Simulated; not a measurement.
Runs of the program on Ba2CoWO6. The structure is cubic, space group Fm-3m (No. 225). The conventional cell has a = 8.108 Å, b = 8.108 Å, c = 8.108 Å, α = 90.00°, β = 90.00°, γ = 90.00°. W (site symmetry m-3m) has 6 O at 1.93 Å as nearest neighbours. Around Ba (site symmetry -43m) lie 12 O at 2.87 Å. Co (site symmetry m-3m) has 6 O at 2.13 Å as nearest neighbours. Around O (site symmetry 4mm) lie 1 W at 1.93 Å and 1 Co at 2.13 Å.

```tsv
spin	fixed moment (μB)	pressure (GPa)	moment (μB)	largest force (eV/Å)
collinear, ferromagnetic start	0.5	0.5	0.50	0.97
collinear, ferromagnetic start	3.0	3.4	3.00	(a)
collinear, ferromagnetic start	2.0	2.1	2.00	0.75
collinear, ferromagnetic start	1.0	(c)	1.00	0.92
collinear, ferromagnetic start	1.5	1.4	1.50	0.83
collinear, ferromagnetic start	2.5	(d)	2.50	(b)
collinear, program default start	0.0	0.5	0.00	0.98
collinear, ferromagnetic start	4.0	4.6	4.00	1.48
```

Alike in all rows: task single point; level PBE; potentials or basis built-in PAW; cell as given; k mesh 5 × 5 × 5; cutoff (eV) 420; smearing fermi-dirac 0.05 eV.

Estimate the missing entries.

(a) 0.62; (b) 0.68; (c) 0.7; (d) 2.8.

Caveats: the total moment is fixed, so each spin has its own Fermi level; the thresholds are loose for stress; a cell with one magnetic atom can't hold antiferromagnetic order, which such compounds often take (some runs); forces of over 1 eV/Å show positions far from the minimum, so gaps and moduli don't describe the material at rest (some runs).

Cost: 8 timed runs behind this (PBE single point; inputs of 10 atoms) took 2.1 to 4.9 s of wall time each (median 3.9 s), on 4 threads of Arm Neoverse V2. Launch command: `dft run input.yaml --threads 4 --pin off --max-ram 11264MiB --backend cpu --events-out ev --progress --plain --runs-dir out`. The hosts were shared, so the times are rough. The program was a development build.
